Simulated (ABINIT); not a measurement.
BiO:

```
Bi O
1.0
     1.99990    1.15464    3.12233
    -1.99990    1.15464    3.12233
     0.00000   -2.30928    3.12233
Bi O
1 1
Direct
  0.00727 0.00727 0.00727
  0.26773 0.26773 0.26773
```

The cell comes from a database or a generator and needn't be the stable form of this composition.

| Quantity | Value |
| --- | --- |
| Program | ABINIT 10.8.3 (patched build) |
| Task | relaxation of cell and atoms |
| Functional | PBE |
| Dispersion | D4 |
| Potentials or basis | JTH PAW PBE v2.0 |
| Cutoff | 626 eV |
| k mesh | 6 × 6 × 6 |
| Occupations | fermi-dirac, width 0.05 eV |
| Spin | no spin polarisation |

At the start: pressure -1.8 GPa; volume 21.63 Å³/atom.

Where does the relaxation end?

Over 3 steps the energy falls by 2.8 meV/atom and the volume is 21.14 Å³/atom (-2.3 %); space group R3m (No. 160, to 0.05 Å).

The path:
| step | energy change (eV) | largest force (eV/Å) | pressure (GPa) | volume (Å³) |
| --- | --- | --- | --- | --- |
| 1 | 0.0000 | 0.0445 | -1.77 | 43.26 |
| 2 | -0.0024 | 0.0407 | -1.37 | 43.04 |
| 3 | -0.0055 | 0.0240 | 0.05 | 42.28 |

Final structure:
```
Bi O
1.0
     1.98522    1.14617    3.09693
    -1.98522    1.14617    3.09693
     0.00000   -2.29234    3.09693
Bi O
1 1
Direct
  0.00762 0.00762 0.00762
  0.26738 0.26738 0.26738
```

Caveat: the log and the count of SCF iterations are those of the last ABINIT call alone; an odd number of electrons without spin polarisation forces a metal; a magnetic or distorted state may lie lower; pairwise dispersion overbinds metals, which lowers pressure and volume.

Time and hardware: the PBE+D4 cell relaxation behind this (2 atoms in its input) needed 89 s of wall time on one thread of Arm Neoverse V2. The host was shared with other jobs, which can slow a run.
